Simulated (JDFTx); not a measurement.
# Na3Bi (P6_3/mmc) in JDFTx: reference runs

Aim: a first look at Na3Bi with PBEsol, on the cell as given.

Program: JDFTx 1.7.0 (patched build). These are calculated values, not measurements. Logs are shortened: lines on timing, memory, paths and dates and some standing lists are left out, and cuts for length are marked. The log counts tension as positive stress, the text compression.

**1. The structure**

It takes space group P6_3/mmc (No. 194, hexagonal). Conventional cell: a = 5.448 Å, b = 5.448 Å, c = 9.655 Å, α = 90.00°, β = 90.00°, γ = 120.00°. Bi (site symmetry -6m2) is surrounded by 11 Na at 3.15 to 3.53 Å. Around Na (site symmetry 3m) lie 4 Bi at 3.22 to 3.53 Å and 7 Na at 3.22 to 3.53 Å. Around Na (site symmetry -6m2) lie 3 Bi at 3.15 Å and 6 Na at 3.53 Å.

**2. Single point, PBEsol**

File Na3Bi.in:

```
lattice \
   10.2952279270    -5.1476139635     0.0000000000 \
    0.0000000000     8.9159289225     0.0000000000 \
    0.0000000000     0.0000000000    18.2453057333
coords-type Lattice
ion Bi     0.6666666667     0.3333333333     0.7500000000 1
ion Bi     0.3333333333     0.6666666667     0.2500000000 1
ion Na     0.6666666667     0.3333333333     0.4170000000 1
ion Na     0.3333333333     0.6666666667     0.9170000000 1
ion Na     0.6666666667     0.3333333333     0.0830000000 1
ion Na     0.3333333333     0.6666666667     0.5830000000 1
ion Na     0.0000000000     0.0000000000     0.7500000000 1
ion Na     0.0000000000     0.0000000000     0.2500000000 1

ion-species pseudo/Bi.upf
ion-species pseudo/Na.upf
elec-cutoff 44 352
elec-ex-corr gga-PBEsol
kpoint-folding 6 6 3
elec-smearing Fermi 0.0018374661
elec-n-bands 53
electronic-SCF nIterations 100 energyDiffThreshold 1e-09
electronic-minimize nIterations 30 energyDiffThreshold 1e-7
converge-empty-states yes
forces-output-coords Cartesian

dump-name run.$VAR
dump End Ecomponents EigStats BandEigs Kpoints Forces Stress
```

Potentials or basis: PseudoDojo-SR-PBEsol-0.4.1-standard with smoothed tails.

Started as:

```sh
> jdftx -c 1 -i Na3Bi.in -o Na3Bi.out
```

What it wrote:

```text
*************** JDFTx 1.7.0 (patched build) ***************

Input parsed successfully to the following command list (including defaults):
[... the input with its defaults ...]

---------- Setting up symmetries ----------

Found 24 point-group symmetries of the bravais lattice
Found 24 space-group symmetries with basis
Applied RMS atom displacement 5.14761e-10 bohrs to make symmetries exact.

---------- Initializing the Grid ----------
R =
[      10.2952     -5.14761            0  ]
[            0      8.91593            0  ]
[            0            0      18.2453  ]
unit cell volume = 1674.76
G =
[   0.610301   0.352357         -0  ]
[          0   0.704715          0  ]
[          0         -0   0.344373  ]
Minimum fftbox size, Smin = [  88  88  156  ]
Chosen fftbox size, S = [  90  90  160  ]

---------- Initializing tighter grid for wavefunction operations ----------
R =
[      10.2952     -5.14761            0  ]
[            0      8.91593            0  ]
[            0            0      18.2453  ]
unit cell volume = 1674.76
G =
[   0.610301   0.352357         -0  ]
[          0   0.704715          0  ]
[          0         -0   0.344373  ]
Minimum fftbox size, Smin = [  64  64  112  ]
Chosen fftbox size, S = [  64  64  112  ]

---------- Exchange Correlation functional ----------
Initalized PBEsol GGA exchange.
Initalized PBEsol GGA correlation.

---------- Setting up pseudopotentials ----------
Width of ionic core gaussian charges (only for fluid interactions / plotting) set to 0

Reading pseudopotential file 'pseudo/Bi.upf':
  'Bi' pseudopotential, 'PBESOL' functional
  Generated using ONCVPSP code by D. R. Hamann
  15 valence electrons, 3 orbitals, 6 projectors, 1001 radial grid points, with lMax = 2
    5D    l: 2   occupation: 10.0   eigenvalue: -0.994461
    6S    l: 0   occupation:  2.0   eigenvalue: -0.534159
    6P    l: 1   occupation:  3.0   eigenvalue: -0.168956
  Core radius for overlap checks: 2.37 bohrs.

Reading pseudopotential file 'pseudo/Na.upf':
  'Na' pseudopotential, 'PBESOL' functional
  Generated using ONCVPSP code by D. R. Hamann
  9 valence electrons, 3 orbitals, 4 projectors, 1001 radial grid points, with lMax = 1
    2S    l: 0   occupation:  2.0   eigenvalue: -2.079057
    2P    l: 1   occupation:  6.0   eigenvalue: -1.053074
    3S    l: 0   occupation:  1.0   eigenvalue: -0.099413
  Core radius for overlap checks: 1.48 bohrs.

Initialized 2 species with 8 total atoms.

Folded 1 k-points by 6x6x3 to 108 k-points.

---------- Setting up k-points, bands, fillings ----------
Reduced to 14 k-points under symmetry.
Computing the number of bands and number of electrons
Calculating initial fillings.
nElectrons:  84.000000   nBands: 53   nStates: 14

----- Setting up reduced wavefunction bases (one per k-point) -----
average nbasis = 23349.898 , ideal nbasis = 23346.766

---------- Setting up ewald sum ----------
Optimum gaussian width for ewald sums = 3.350012 bohr.
Real space sum over 847 unit cells with max indices [  5  5  3  ]
Reciprocal space sum over 3549 terms with max indices [  6  6  10  ]

---------- Allocating electronic variables ----------
Initializing wave functions:  linear combination of atomic orbitals
Note: number of bands (53) exceeds available atomic orbitals (48)
Bi pseudo-atom occupations:   s ( 2 )  p ( 3 )  d ( 10 )
Na pseudo-atom occupations:   s ( 2 1 )  p ( 6 )
	FillingsUpdate:  mu: +0.223578888  nElectrons: 84.000000
LCAOMinimize: Iter:   0  F: -416.4476398408309592  |grad|_K:  2.401e-03  alpha:  1.000e+00
	FillingsUpdate:  mu: +0.180780935  nElectrons: 84.000000
LCAOMinimize: Iter:   1  F: -416.5165982334125943  |grad|_K:  4.745e-05  alpha:  5.549e-01  linmin: -1.396e-01  cgtest:  7.580e-01
LCAOMinimize: Encountered beta<0, resetting CG.
[... 7 lines of inner loops ...]
	FillingsUpdate:  mu: +0.180040674  nElectrons: 84.000000
LCAOMinimize: Iter:   5  F: -416.5166279507004674  |grad|_K:  4.026e-09  alpha:  6.883e-01  linmin: -3.479e-02  cgtest:  2.643e-01
LCAOMinimize: Encountered beta<0, resetting CG.
LCAOMinimize: Converged (|Delta F|<1.000000e-06 for 2 iters).

-------- Electronic minimization -----------
Will mix electronic density at each iteration.
	FillingsUpdate:  mu: +0.180040674  nElectrons: 84.000000
	FillingsUpdate:  mu: +0.166137399  nElectrons: 84.000000
SCF: Cycle:  0   F: -416.592059504865858   dF: -7.543e-02   |Residual|: 1.049e-01   |deigs|: 7.452e-02
	FillingsUpdate:  mu: +0.153737697  nElectrons: 84.000000
SCF: Cycle:  1   F: -416.628203276432316   dF: -3.614e-02   |Residual|: 4.326e-02   |deigs|: 2.069e-02
	FillingsUpdate:  mu: +0.145205724  nElectrons: 84.000000
SCF: Cycle:  2   F: -416.635270711732687   dF: -7.067e-03   |Residual|: 8.131e-03   |deigs|: 1.302e-02
	FillingsUpdate:  mu: +0.145479840  nElectrons: 84.000000
SCF: Cycle:  3   F: -416.635284595718474   dF: -1.388e-05   |Residual|: 2.259e-03   |deigs|: 1.349e-03
	FillingsUpdate:  mu: +0.145259611  nElectrons: 84.000000
SCF: Cycle:  4   F: -416.635292695632415   dF: -8.100e-06   |Residual|: 8.648e-04   |deigs|: 5.224e-04
	FillingsUpdate:  mu: +0.145366893  nElectrons: 84.000000
SCF: Cycle:  5   F: -416.635293683315581   dF: -9.877e-07   |Residual|: 6.540e-04   |deigs|: 1.674e-04
	FillingsUpdate:  mu: +0.145358989  nElectrons: 84.000000
SCF: Cycle:  6   F: -416.635293817955301   dF: -1.346e-07   |Residual|: 2.120e-04   |deigs|: 6.497e-05
	FillingsUpdate:  mu: +0.145369569  nElectrons: 84.000000
SCF: Cycle:  7   F: -416.635293826231759   dF: -8.276e-09   |Residual|: 2.067e-04   |deigs|: 5.549e-05
	FillingsUpdate:  mu: +0.145363830  nElectrons: 84.000000
SCF: Cycle:  8   F: -416.635293858037244   dF: -3.181e-08   |Residual|: 7.656e-05   |deigs|: 1.973e-04
	FillingsUpdate:  mu: +0.145363945  nElectrons: 84.000000
SCF: Cycle:  9   F: -416.635293862089043   dF: -4.052e-09   |Residual|: 1.256e-05   |deigs|: 1.231e-04
	FillingsUpdate:  mu: +0.145363564  nElectrons: 84.000000
SCF: Cycle: 10   F: -416.635293862675326   dF: -5.863e-10   |Residual|: 9.475e-06   |deigs|: 3.479e-05
	FillingsUpdate:  mu: +0.145363616  nElectrons: 84.000000
SCF: Cycle: 11   F: -416.635293862784920   dF: -1.096e-10   |Residual|: 5.351e-06   |deigs|: 2.065e-05
SCF: Converged (|Delta E|<1.000000e-09 for 2 iters).

Setting wave functions to eigenvectors of Hamiltonian
Converging empty states (this may take a while): |deigs|: 1.403e-04

# Stress tensor in Cartesian coordinates [Eh/a0^3]:
[  1.07293e-05            0            0  ]
[            0  1.07293e-05            0  ]
[            0            0  4.16434e-06  ]

# Ionic positions in lattice coordinates:
ion Bi   0.666666666666667   0.333333333333333   0.750000000000000 1
ion Bi   0.333333333333333   0.666666666666667   0.250000000000000 1
ion Na   0.666666666666667   0.333333333333333   0.417000000000000 1
ion Na   0.333333333333333   0.666666666666667   0.917000000000000 1
ion Na   0.666666666666667   0.333333333333333   0.083000000000000 1
ion Na   0.333333333333333   0.666666666666667   0.583000000000000 1
ion Na   0.000000000000000   0.000000000000000   0.750000000000000 1
ion Na   0.000000000000000   0.000000000000000   0.250000000000000 1

# Forces in Cartesian coordinates:
force Bi  -0.000000000000000  -0.000000000000000   0.000000000000000 1
force Bi   0.000000000000000  -0.000000000000000   0.000000000000000 1
force Na   0.000000000000000   0.000000000000000   0.000375582102622 1
force Na   0.000000000000000   0.000000000000000   0.000375582102623 1
force Na  -0.000000000000000  -0.000000000000000  -0.000375582102622 1
force Na   0.000000000000000   0.000000000000000  -0.000375582102623 1
force Na  -0.000000000000000  -0.000000000000000   0.000000000000000 1
force Na   0.000000000000000   0.000000000000000   0.000000000000000 1

# Energy components:
   Eewald =     -215.7489309014325443
       EH =      156.2578909153415623
     Eloc =     -420.2869246206341245
      Enl =     -119.2374342445895365
      Exc =      -83.4851287474959634
 Exc_core =       21.1279685263930297
       KE =      244.7374012630779987
-------------------------------------
     Etot =     -416.6351578093396029
       TS =        0.0001360534453312
-------------------------------------
        F =     -416.6352938627849198

IonicMinimize: Iter:   0  F: -416.635293862784920  |grad|_K:  1.533e-04
IonicMinimize: None of the convergence criteria satisfied after 0 iterations.

#--- Lowdin population analysis ---
# oxidation-state Bi -1.357 -1.357
# oxidation-state Na +0.489 +0.489 +0.489 +0.489 +0.494 +0.494

Dumping 'run.eigStats' ...
	eMin: -1.767837 at state 0 ( [ +0.000000 +0.000000 +0.000000 ] spin 0 )
	HOMO: +0.142203 at state 0 ( [ +0.000000 +0.000000 +0.000000 ] spin 0 )
	mu  : +0.145364
	LUMO: +0.172443 at state 1 ( [ +0.000000 +0.000000 +0.333333 ] spin 0 )
	eMax: +0.381827 at state 6 ( [ +0.000000 +0.500000 +0.000000 ] spin 0 )
	HOMO-LUMO gap: +0.030241
	Optical gap  : +0.031903 at state 1 ( [ +0.000000 +0.000000 +0.333333 ] spin 0 )
Done!
[note: the HOMO, LUMO and gaps printed at the end count levels as full or empty at half filling, so they show a gap where a level is partly filled]
```

Run time: 6.4 min. Hardware: 1 thread of Intel Xeon 6975P-C (Granite Rapids), shared host; peak memory 0.9 GiB.

What came out:

* Free energy: -11337.2239 eV
* Pressure: -0.3 GPa
* Largest force: 0.019 eV/Å
* Band gap on the k mesh: none (metal or under the smearing width)
* Loewdin charges: Bi -1.36; Na +0.49 e

Forces on the atoms (eV/Å):
```
Bi   0.000  0.000  0.000
Bi   0.000  0.000  0.000
Na   0.000  0.000  0.019
Na   0.000  0.000  0.019
Na   0.000  0.000 -0.019
Na   0.000  0.000 -0.019
Na   0.000  0.000  0.000
Na   0.000  0.000  0.000
```

Caveat: spin-orbit coupling is left out, which moves the levels of the heavy elements.
